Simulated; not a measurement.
CdO:

```
Cd O
1.0
     3.64389    0.00000    0.00000
    -1.82195    3.15571    0.00000
     0.00000    0.00000    5.72849
Cd O
2 2
Cartesian
  0.0000 2.1038 5.7208
  1.8219 1.0519 2.8566
  0.0000 2.1038 2.2126
  1.8219 1.0519 5.0768
```

Measurements of this composition are mostly on another form, of space group No. 225.

* Program: an electronic-structure code
* Task: relaxation of cell and atoms
* Functional: PBEsol
* Potentials or basis: built-in PAW
* Cutoff: 420 eV (not typed: the program's choice for these potentials)
* k mesh: 8 × 8 × 5
* Occupations: fermi-dirac, width 0.05 eV
* Spin: no spin polarisation

At the start: volume 16.47 Å³/atom.

Q: Where does the relaxation end?

A: It ends after 7 steps and the volume is 16.09 Å³/atom (-2.3 %); space group P6_3mc (No. 186, to 0.05 Å).

The path:
| step | energy change (eV) | largest force (eV/Å) | volume (Å³) |
| --- | --- | --- | --- |
| 1 | 0.0000 | 0.0027 | 65.87 |
| 2 | -0.0143 | 0.0122 | 64.42 |
| 3 | -0.0143 | 0.0089 | 64.43 |
| 4 | -0.0144 | 0.0004 | 64.42 |
| 5 | -0.0110 | 0.0003 | 64.42 |
| 6 | -0.0112 | 0.0004 | 64.35 |
| 7 | -0.0110 | 0.0004 | 64.35 |

Final structure:
```
CELL_PARAMETERS angstrom
3.62378 0.00000 0.00000
-1.81189 3.13829 0.00000
0.00000 0.00000 5.65813
ATOMIC_POSITIONS crystal
Cd 0.33333 0.66667 0.99746
Cd 0.66667 0.33333 0.49746
O 0.33333 0.66667 0.38744
O 0.66667 0.33333 0.88744
```

Caveat: the plane-wave basis is chosen anew once the cell has moved, so the energies of steps on either side of that aren't comparable; the pressure holds a Pulay correction of +0.4 GPa for the finite cutoff; the PAW data sets come from PBE, with cores solved anew for the run's functional, which leaves a small shift of forces and pressure.

Time and hardware: the PBEsol cell relaxation behind this (4 atoms in its input) took 22 s of wall time on 2 threads of Arm Neoverse V1, with a peak memory of 0.36 GiB. The command was `dft run input.yaml --threads 2 --pin off --max-ram 5632MiB --backend cpu --events-out ev --progress --plain --runs-dir out`. The host was shared, and the program was a development build.
